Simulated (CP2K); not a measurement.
Runs of CP2K 2026.2 on GaN. Symmetry: Fm-3m, No. 225, cubic system. Conventional cell: a = 4.270 Å, b = 4.270 Å, c = 4.270 Å, α = 90.00°, β = 90.00°, γ = 90.00°. Ga (site symmetry m-3m) has 6 N at 2.14 Å as nearest neighbours. Around N (site symmetry m-3m) lie 6 Ga at 2.14 Å. Measurements of this composition are mostly on another form, of space group No. 186.

```tsv
level	potentials or basis	smearing	EPS_DEFAULT	NGRIDS	points a segment of the path (NPOINTS)	bands added on the path	CUTOFF of the grids	gap on the mesh (eV)	pressure (GPa)
r2SCAN	POTENTIAL_UZH Ga GTH-SCAN-q13, N GTH-SCAN-q5; TZVP-MOLOPT-SCAN-GTH basis	fermi-dirac 0.05 eV	1.0E-10	5	6	2	675 Ry	0.81	-6.1
TB-mBJ	POTENTIAL_UZH Ga GTH-PBE-q13, N GTH-PBE-q5; TZVP-MOLOPT-PBE-GTH basis	fermi-dirac 0.05 eV	1.0E-9	4	8	6	675 Ry	0.26	-
LDA	GTH_POTENTIALS Ga GTH-PADE-q13, N GTH-PADE-q5; TZVP-MOLOPT-PBE-GTH basis	fermi-dirac 0.05 eV	1.0E-9	5	10	6	450 Ry	0.22	-10.4
PBE	POTENTIAL_UZH Ga GTH-PBE-q13, N GTH-PBE-q5; TZVP-MOLOPT-PBE-GTH basis	fermi-dirac 0.1 eV	1.0E-10	5	6	6	450 Ry	(a)	2.4
PBEsol	POTENTIAL_UZH Ga GTH-PBE-q13, N GTH-PBE-q5; TZVP-MOLOPT-PBE-GTH basis	fermi-dirac 0.0259 eV	1.0E-9	4	6	6	450 Ry	0.32	(b)
```

Alike in all rows: task band structure; no spin polarisation; cell as given; k mesh 11 × 11 × 11.

Problem. Fill in the values left out.

Solution. (a) 0.47; (b) -4.1.

Caveats: the mesh misses the band edges, which the band path finds closer together; the basis of atomic orbitals isn't converged, which shifts pressures, moduli and gaps; the potentials were made for another functional, which shifts forces and pressure (some runs); this is a model potential without an energy functional, so only levels have meaning (some runs); the run breaks the cell's symmetry a little (some runs).

A k mesh can miss the band edges, and the runs leave out spin-orbit coupling on Ga.

Wall times with 2 atoms in the input: LDA band structure, 2.2 min; PBEsol band structure, 2.3 min; PBE band structure, 2.7 min; r2SCAN band structure, 5.1 min; TB-mBJ band structure, 8.4 min. They ran on one thread of AMD EPYC 7R43 (Zen 3). Launch command: `OMP_NUM_THREADS=1 cp2k.psmp -i gan_bands.inp -o gan_bands.out`. Each time covers all that its run computed. The hosts were shared with other jobs, which can slow a run.
